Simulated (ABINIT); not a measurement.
A run of ABINIT 10.8.3 (patched build) is set up as follows.

run.abi

```
pp_dirpath "./"
pseudos "Eu.LDA_PW-JTH.xml, S.LDA_PW-JTH.xml"

acell 3*1.0 Angstrom
rprim
     0.0000000000     2.9785000000     2.9785000000
     2.9785000000     0.0000000000     2.9785000000
     2.9785000000     2.9785000000     0.0000000000
ntypat 2
znucl 63 16
natom 2
typat 1 2
xred
     0.0000000000     0.0000000000     0.0000000000
     0.5000000000     0.5000000000     0.5000000000

ecut 25.0
pawecutdg 47.0

kptopt 1
ngkpt 6 6 6
nshiftk 1
shiftk 0.0 0.0 0.0

ixc 7

nband 21
occopt 3
tsmear 0.05 eV

nsppol 2
spinat
     0.0000000000     0.0000000000     7.0000000000
     0.0000000000     0.0000000000     0.0000000000

nstep 100
tolvrs 1.0e-9

iomode 3
prtwf 0
prtden 0
prteig 0
prtebands 0
enunit 1
```

Potentials or basis: JTH PAW LDA v2.0.

Command:

```sh
$ abinit run.abi > log 2>&1
```

What does it give for the net moment?

0.14 μB per cell.

Estimate the band gap on the k mesh.

none (metal or under the smearing width).

Estimate the site moments.

Eu +0.15; S -0.00 μB.

Predict the pressure.

-13.1 GPa.

Caveat: spin-orbit coupling is left out, which moves the levels of the heavy elements; the moment fell far below its start of 7 μB, so a state of higher moment may lie lower in energy; without U or exact exchange the f levels are misplaced, which can close gaps and shift moments and volumes. The state reached can hang on the start; a lower one may exist.

**Measured values to compare with.**

“Crystal-field mediated electronic transitions of EuS up to 35 GPa”, 2022, pmc:8786971 reports, for a powder of EuS at 300 K: band gap 1.72 eV (optical).

Against the measured gap of EuS, 1.72 eV (optical; 300 K; powder; “Crystal-field mediated electronic transitions of EuS up to 35 GPa”, 2022, pmc:8786971), the calculated 0.00 eV is off by -1.72 eV. So large a miss can be the level of theory's own, or it may mean another phase, state or a wrong row. Spin-orbit coupling on Eu is left out. The value is that of LDA on a finite k mesh, which can miss the band edges, without temperature or zero-point motion. Semilocal functionals fall short of measured gaps as a rule. The run's magnetic order (collinear spin, ferromagnetic start) needn't be the measured crystal's.

The LDA single point behind this (2 atoms in its input) took 2.1 min of wall time on one thread of Arm Neoverse V2. The host was shared with other jobs.
